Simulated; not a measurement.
## Does relaxation matter for the field gradients of Cu2O with Ca replacing Cu?

Start: a supercell of Cu2O (cuprite type, Pn-3m) built from a structure deposited in the COD (the entry's cell lengths or inner coordinates differ somewhat from later room-temperature determinations), with all atoms left at the host's positions.

```cif
data_CaCu15O8
_symmetry_space_group_name_H-M 'R-3m:H'
_symmetry_Int_Tables_number 166
_cell_length_a 12.0491
_cell_length_b 12.0491
_cell_length_c 7.3785
_cell_angle_alpha 90.000
_cell_angle_beta 90.000
_cell_angle_gamma 120.000
loop_
_atom_site_label
_atom_site_type_symbol
_atom_site_symmetry_multiplicity
_atom_site_Wyckoff_symbol
_atom_site_fract_x
_atom_site_fract_y
_atom_site_fract_z
Ca Ca 3 a 0.0000 0.0000 0.0000
Cu2 Cu 9 e 0.6667 0.8333 0.3333
Cu5 Cu 18 h 0.9167 0.0833 0.3333
Cu6 Cu 18 f 0.2500 0.2500 0.0000
O17 O 6 c 0.0000 0.0000 0.7500
O18 O 18 h 0.6667 0.8333 0.0833
```

One atom of each set is listed; the run and its k-mesh use a cell of 24 atoms with edges of 7.38, 7.38, 7.38 Å.

The numbers come from a DFT calculation (PBE, plane waves and PAW, scalar-relativistic, 420 eV cutoff, Γ-centred 3×3×3 k-points, Fermi–Dirac smearing 0.01 eV, cell charge +1).

The largest force at the start is 6.5 eV/Å. Relaxing the ions at fixed cell moves them by 0.285 Å at most (atom 21, O) and 0.125 Å rms.

| site | moved (Å) | first shell before | first shell after | V_zz before (10²¹ V/m²) | η before |
| --- | --- | --- | --- | --- | --- |
| Ca | 0.000 | 2 O at 1.84 Å, angle 180° | 2 O at 2.13 Å, angle 180° | -25.2 | 0.00 |
| Cu2 | 0.000 | 2 O at 1.84 Å, angle 180° | 2 O at 1.84 Å, angle 180° | -5.16 | 0.07 |
| Cu5 | 0.153 | 2 O at 1.84 Å, angle 180° | 2 O at 1.82–1.84 Å, angle 179° | -5.19 | 0.03 |
| Cu6 | 0.091 | 2 O at 1.84 Å, angle 180° | 2 O at 1.83 Å, angle 171° | -4.70 | 0.69 |
| O17 | 0.285 | 1 Ca at 1.84 Å, 3 Cu at 1.84 Å | 3 Cu at 1.82 Å, 1 Ca at 2.13 Å | -7.77 | 0.00 |
| O18 | 0.057 | 4 Cu at 1.84 Å | 4 Cu at 1.83–1.84 Å | 0.70 | 0.28 |

Problem. How do the gradients change?

Solution. 

| site | V_zz after | η after | change of V_zz |
| --- | --- | --- | --- |
| Ca | -12.88 | 0.00 | +12.36 |
| Cu2 | -5.35 | 0.27 | -0.19 |
| Cu5 | -5.63 | 0.10 | -0.44 |
| Cu6 | -5.27 | 0.50 | -0.57 |
| O17 | -7.87 | 0.00 | -0.10 |
| O18 | -0.82 | 0.66 | – |

The largest change of V_zz along a kept axis is on Ca, from -25.2 to -12.88. In per cent, |V_zz| changes by -49 on Ca, +4 to +12 on Cu, +1 on O (all sites that start above 0.5, bar those whose gradient vanishes or changes sign or whose main axis turns by over 40°). Where |V_zz| stays above 0.1 and the axes keep their order, η moves most on Cu2, from 0.07 to 0.27. On O18 the largest principal value lies along another axis in the second run, so the two V_zz can't be compared directly.

The defect repeats with the cell of 24 atoms, so it feels its images: sites between two images don't show the values beside a lone defect, and zeros or small values of η there can come from the images' arrangement. Cu carries a gradient in the pure host already, so the values there aren't the defect's effect alone. A uniform background compensates the cell's charge. Semilocal functionals underestimate gradients at Cu(I) with two or three neighbours, in Cu₂O by a fifth to nearly a half. With a gap of 0.7 eV on this mesh, small gradients can still move by 0.1 × 10²¹ V/m² or more as the k-mesh gets denser.
Before: The cell keeps the host's lattice, where the PBE pressure is 9 GPa (in a charged cell this depends on the convention for the mean potential). The neighbours have not yet relaxed around the defect (largest force 6.5 eV/Å), so the values at and beside it are those of a strained start, not of the defect in a real crystal.
After: The relaxation keeps the site symmetry -3m of the start, so the impurity can't leave its site, and an angle of 180° at it is imposed, not found; a start off the site could end lower. The cell keeps the host's lattice, where the PBE pressure is 8 GPa (in a charged cell this depends on the convention for the mean potential).

Timing: of two timed runs behind this (inputs of 24 atoms), the shorter took 53 s of wall time and the longer 3 min, on one thread of Arm Neoverse V1. Launch command: `dft run input.yaml --threads 1 --pin off --max-ram 3072MiB --backend cpu --events-out ev --progress --plain --runs-dir out`. The machines were shared with other jobs. The program was a development build.
